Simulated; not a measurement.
**LiAlO2: a vibration from a frozen displacement**

These are results of DFT LDA, scalar-relativistic, plane waves, PAW, not measurements. Settings: plane waves to 420 eV, k-mesh 9×9×9 (Γ-centred), Gaussian smearing 0.05 eV. No spin polarisation. Energies are free energies at this smearing, counted from the undisturbed cell; pressure is positive in compression.

Reference structure (relaxed at this level; it needn't be the usual structure):

```
Li Al O
1.0
     1.38618    0.80031    4.64849
    -1.38618    0.80031    4.64849
     0.00000   -1.60062    4.64849
Li Al O
1 1 2
Direct
  0.00000 0.00000 0.00000
  0.50000 0.50000 0.50000
  0.23936 0.23936 0.23936
  0.76064 0.76064 0.76064
```

Every Al atom is moved by x along the Cartesian unit vector (0.000, 1.000, 0.000); the cell and all other atoms stay fixed. The cell's volume is 30.94 Å³; the moved atoms weigh 26.982 u together and the others 38.938 u. Some rows repeat others by symmetry and weren't run.

```
  x (Å)  ΔE (meV/cell) total force on the moved atoms along the move (eV/Å) pressure (GPa)
-0.1000          63.25                                                1.2760          1.2093
-0.0875          48.32                                                1.1120          0.9242
-0.0750          35.44                                                0.9497          0.6774
-0.0625          24.57                                                0.7891          0.4687
-0.0500          15.71                                                0.6297          0.2982
-0.0375           8.83                                                0.4714          0.1656
-0.0250           3.92                                                0.3138          0.0709
-0.0125           0.98                                                0.1568          0.0141
 0.0000           0.00                                                0.0000         -0.0048
 0.0125           0.98                                               -0.1568          0.0141
 0.0250           3.92                                               -0.3138          0.0709
 0.0375           8.83                                               -0.4714          0.1656
 0.0500          15.71                                               -0.6297          0.2982
 0.0625          24.57                                               -0.7891          0.4687
 0.0750          35.44                                               -0.9497          0.6774
 0.0875          48.32                                               -1.1120          0.9242
 0.1000          63.25                                               -1.2760          1.2093
```

Task: What frequency belongs to this motion?

Result: The force constant is k = −dF/dx = 12.544 eV/Å², from the parabola through x = -0.0125, 0 and 0.0125. In every cell the moved atoms swing against the rest, so the mass is μ = m₁m₂/(m₁ + m₂) = 15.938 u, and ν̃ = 521.5 cm⁻¹ × √(|k|/μ) = 463 cm⁻¹. The pattern needn't be a normal mode: ν̃² is then a weighted mean of the squared nonzero frequencies at the zone centre of this cell, taken without macroscopic field, so it lies between the lowest and the highest of them.

Task: How far does the harmonic law reach?

Result: At x = -0.100 Å, kx²/2 = 62.72 meV against the computed 63.25 meV (+0.8 %): the well is still close to harmonic there.

Task: The pressure changes with x². What does that say about the frequency under compression?

Result: With E = k(V)x²/2, k ∝ V^(−2γ) and x scaling with the cell as V^(1/3), P − P0 = −∂E/∂V = (2γ − 2/3) ΔE/V. At x = 0.0250 Å, V(P − P0) = 30.94 × 0.07570 / 160.2 eV = 14.62 meV and ΔE = 3.92 meV, so γ = 1/3 + V(P − P0)/(2ΔE) = 2.20. This is the Grüneisen parameter of the motion under uniform scaling of the cell: shrinking the cell evenly by 1 % in volume raises the frequency by about 2.20 %.

Cost: 9 of the runs behind this (LDA single point; inputs of 4 atoms) took 2.1 to 7.7 s of wall time each (median 7.5 s), on one thread (processor not recorded). The program was a development build.
